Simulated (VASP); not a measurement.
## TiTeS under changes of volume

One of the cells (24.950 Å³/atom); the others are scaled copies at fixed shape and fractional positions:

```
Te Ti S
1.0
     3.62737    0.00000    0.00000
    -1.81368    3.14139    0.00000
     0.00000    0.00000    6.56880
Te Ti S
1 1 1
Cartesian
  0.0000 0.0000 4.9070
  0.0000 2.0943 0.2185
  1.8137 1.0471 1.4433
```

The cell comes from a database or a generator and needn't be the stable form of this composition.

- Program: VASP 6.6.1
- Functional: PBEsol
- Potentials or basis: VASP PAW PBE potentials, release 64 (Te, Ti_sv, S)
- Cutoff: 520 eV
- k mesh: 9 × 9 × 4
- Occupations: fermi-dirac, width 0.05 eV
- Spin: no spin polarisation

```tsv
volume (Å³/atom)	energy over the lowest point (meV/atom)	pressure (GPa)	largest force (eV/Å)
22.994	3.90	2.1	0.613
23.483	0.00	0.4	0.383
23.972	1.20	-1.2	0.169
24.950	?	?	?
25.440	30.50	-5.1	0.532
25.929	47.45	-6.1	0.690
```

Task: What does the run at 24.950 Å³/atom give?

Result: Energy over the lowest point 16.88 meV/atom; pressure -3.9 GPa; largest force 0.361 eV/Å.

Worked out: A Birch-Murnaghan fit of order 3 (a polynomial in V^(-2/3)) to the other rows has its minimum at 23.61 Å³/atom with B0 = V·E''(V) = 78 GPa and B' = 4.1 at fixed shape and positions, which overstates the stiffness. It gives 16.87 meV/atom at 24.950 Å³/atom, against the run's 16.88, and -dE/dV = -3.9 GPa, against -3.9.

Energies are extrapolated to zero smearing.

Caveats: the PAW data sets were made with another functional, which shifts forces and pressure a little; this functional lacks dispersion, which binds the layers, so the pressure and a relaxed spacing across them are unreliable.

Timing: 6 timed runs behind this (PBEsol equation of state; inputs of 3 atoms) took 30 to 35 s of wall time each (median 33 s), on one MPI rank of Intel Xeon 6975P-C (Granite Rapids). Launch command: `mpirun -np 1 vasp_std > vasp.out`. The hosts were shared, so the times are rough.
